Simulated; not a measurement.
**Density of states of CsH**

```
CELL_PARAMETERS angstrom
0.00000 3.18800 3.18800
3.18800 0.00000 3.18800
3.18800 3.18800 0.00000
ATOMIC_POSITIONS crystal
Cs 0.00000 0.00000 0.00000
H 0.50000 0.50000 0.50000
```

The cell is COD entry 9008622, as deposited and not checked against the literature; nothing was relaxed.

Spin–orbit coupling is left out, though it moves levels of the heavy atoms by tenths of an eV or more.

Level of theory: DFT, PBEsol, all-electron LAPW, scalar-relativistic.

Settings: a Γ-centred 8×8×8 k mesh, Fermi–Dirac smearing of 0.03 eV, basis error target 0.5 meV/atom, no spin polarisation.

Question: Which of the resolved shells contributes most in the top eV of the valence band?

Answer: H 1s, with 81 % of all states there; Cs 6s follows with 11 %.

Question: Tabulate the density of states.

Answer: States per eV and cell, averaged over 0.6 eV, from -8.7 to 4.3 eV, with energies (bin centres) from the valence-band top; empty bins are left out. The partial columns, the largest 3 alone, are projections on Löwdin-orthogonalised atomic shells (those that the program's projection atoms carry: the occupied ones and, for some elements, an empty d or f shell; other empty shells have no column), summed over atoms of an element. Weights on diffuse s and p shells depend on that basis and aren't pure angular character.
| E (eV) | total | Cs 5p | H 1s | Cs 6s |
| --- | --- | --- | --- | --- |
| -8.5 | 4.07 | 3.93 | 0.07 | 0.07 |
| -7.9 | 5.93 | 5.90 | 0.01 | 0.01 |
| -1.9 | 0.00 | 0.00 | 0.00 | 0.00 |
| -1.3 | 0.31 | 0.01 | 0.17 | 0.11 |
| -0.7 | 2.49 | 0.09 | 1.98 | 0.30 |
| -0.1 | 0.53 | 0.02 | 0.45 | 0.03 |
| 2.3 | 0.14 | 0.00 | 0.01 | 0.10 |
| 2.9 | 0.88 | 0.01 | 0.04 | 0.53 |
| 3.5 | 1.96 | 0.01 | 0.08 | 0.61 |
| 4.1 | 1.93 | 0.01 | 0.06 | 0.29 |

The run behind this (2 atoms in its input) took 8 s on one thread of Arm Neoverse V2, with a peak memory of 0.23 GiB. Command: `dft run input.yaml --threads 1 --pin off --max-ram 3072MiB --backend cpu --events-out ev --progress --plain --runs-dir out`. The host was shared with other jobs. The program was a development build.
